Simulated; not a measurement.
# TaS2 (P-3m1): equation of state

Aim: energy against volume of TaS2 in PBE, for its equilibrium volume and stiffness.

Program: an electronic-structure code. These are calculated values, not measurements. Logs are shortened: lines on timing, memory, paths and dates and some standing lists are left out, and cuts for length are marked.

## 1. Starting point

Symmetry: P-3m1, No. 164, trigonal system. Conventional cell: a = 3.350 Å, b = 3.350 Å, c = 5.860 Å, α = 90.00°, β = 90.00°, γ = 120.00°. Ta (site symmetry -3m) has 6 S at 2.43 Å as nearest neighbours. S (site symmetry 3m) has 3 Ta at 2.43 Å as nearest neighbours.

## 2. Equation of state, PBE

Potentials or basis: all-electron LAPW, scalar-relativistic.

No new run: the results of the series are fitted here.

Results:

```
Equilibrium volume                        : 20.27 Å³/atom (rough: see the caveat)
Bulk modulus at fixed shape and positions : 122 GPa (rough)
```

Energy against volume, from the lowest point:
```tsv
volume (Å³/atom)	energy (meV/atom)
17.845	136.57
18.225	93.66
18.605	59.87
18.984	34.34
19.364	16.30
19.744	5.06
20.123	0.00
```

Caveat: the minimum lies near or beyond the end of the volumes run; the cell was scaled at fixed shape and fractional positions, which overstates the stiffness of a crystal with free parameters, most of all of layers and chains; this functional lacks dispersion, which binds the layers, so the pressure and a relaxed spacing across them are unreliable. The run has no spin-orbit coupling, so splittings on Ta are missing.

The PBE equation of state behind this (3 atoms in its input) needed 2 min on 2 threads of Arm Neoverse V1. The host was shared, and the program was a development build.
